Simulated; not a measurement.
Runs of the program on CuCl. The structure is hexagonal, space group P6_3mc (No. 186). The conventional cell has a = 3.910 Å, b = 3.910 Å, c = 6.420 Å, α = 90.00°, β = 90.00°, γ = 120.00°. Cu (site symmetry 3m) is surrounded by 4 Cl at 2.38 to 2.47 Å. Cl (site symmetry 3m) is surrounded by 4 Cu at 2.38 to 2.47 Å.

```tsv
task	level	cell	k mesh	smearing	points for each segment of the path	mesh quality	gap on the mesh (eV)	pressure (GPa)	relaxed volume (Å³/atom)
relaxation of cell and atoms	RPBE+D4	relaxed	8 × 8 × 4	fermi-dirac 0.05 eV	-	not flagged	0.81	0.0	(a)
relaxation of cell and atoms	RPBE+D3(BJ)	relaxed	8 × 8 × 4	fermi-dirac 0.05 eV	-	not flagged	1.06	0.0	(b)
band structure	PBE0	as given	4 × 4 × 2	fermi-dirac 0.05 eV	4	coarse	3.03	-2.0	-
phonons	LDA	as given	6 × 6 × 3	fixed	-	not flagged	0.30	-	-
```

Alike in all rows: potentials or basis built-in PAW; no spin polarisation; cutoff (eV) 420.

Problem. Estimate the missing entries.

Solution. (a) 19.00; (b) 16.07.

Caveats: some runs use coarse meshes; the PAW data sets come from PBE, with cores solved anew for the run's functional, which leaves a small shift of forces and pressure; the plane-wave basis is chosen anew once the cell has moved, so the energies of steps on either side of that aren't comparable (some runs); the volume moved by -11 % from the deposited cell, more than functionals usually miss (some runs); the volume moved by over 15 % (some runs); the volume moved by -24 % from the deposited cell, more than functionals usually miss (some runs); the thresholds are loose for stress (some runs); some modes are imaginary (some runs).

A k mesh can miss the band edges.

Wall-clock times: RPBE+D4 cell relaxation (4 atoms), 37 s on one thread; RPBE+D3(BJ) cell relaxation (4 atoms), 83 s on one thread; LDA phonon run, 2.2 min on one thread; PBE0 band structure (4 atoms), 3.7 min on 2 threads. They ran on Intel Xeon at 2.3 GHz or Intel Xeon at 2.7 GHz. Launch command of the longest: `dft run input.yaml --threads 2 --pin off --max-ram 5632MiB --backend cpu --events-out ev --progress --plain --runs-dir out`. This isn't a like-for-like benchmark. The hosts were shared, and the program was a development build.
